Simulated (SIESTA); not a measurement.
TaB2Mo:

```xyz
4
Lattice="3.1220 0.0000 0.0000 0.0000 1.6116 4.2845 0.0000 -1.6116 4.2845" Properties=species:S:1:pos:R:3 pbc="T T T"
Ta    0.0000    0.0000    1.2510
Mo    1.5610    0.0000    7.3320
B     0.0000    0.0000    3.7679
B     1.5610    0.0000    4.7869
```

The cell comes from a database or a generator and needn't be the stable form of this composition.

- Program: SIESTA 5.4.2
- Task: single point
- Functional: PBEsol
- Potentials or basis: PseudoDojo 0.4 standard (PBEsol files)
- Basis: DZP (energy shift 0.003 Ry; two zetas on semicore shells)
- Grid cutoff: 800 Ry
- Energy shift: 0.003 Ry
- k mesh: 9 × 9 × 9
- Occupations: fermi-dirac, width 0.05 eV
- Spin: no spin polarisation

On this cell: pressure -2.5 GPa; largest force 0.150 eV/Å; band gap on the k mesh none (metal or under the smearing width).

The same run follows on a disturbed copy (atoms moved at random, drawn with an rms of 0.05 Å):

```xyz
4
Lattice="3.1220 0.0000 0.0000 0.0000 1.6116 4.2845 0.0000 -1.6116 4.2845" Properties=species:S:1:pos:R:3 pbc="T T T"
Ta   -0.0647   -0.0517    1.2358
Mo    1.5593    0.0270    7.3539
B     0.0270    0.0453    3.7487
B     1.5567    0.0064    4.8125
```

Question: What does the disturbed cell give?

Answer: The energy (extrapolated to zero smearing) moves by +27.0 meV/atom; pressure -1.3 GPa; largest force 1.870 eV/Å; band gap on the k mesh none (metal or under the smearing width).

Forces on the atoms (eV/Å):
```
Ta   1.001  1.455  0.614
Mo  -0.117 -0.306 -0.564
B   -0.457 -0.663  0.113
B   -0.428 -0.486 -0.162
```

Stress tensor (GPa, compression positive):
```
-0.62  0.79  0.79
 0.79 -1.70  2.07
 0.79  2.07 -1.55
```

Caveats: short orbitals over semicore shells can move pressures by several GPa; the basis of atomic orbitals isn't converged, which shifts pressures, moduli and gaps.

Cost: of two timed runs behind this (PBEsol single point; inputs of 4 atoms), the shorter took 12 min of wall time and the longer 13 min, on one thread of Intel Xeon Platinum 8259CL (Skylake/Cascade Lake). Launch command of the longer: `siesta TaB2Mo.fdf > TaB2Mo.out 2>&1`. The hosts were shared with other jobs, which can slow a run.
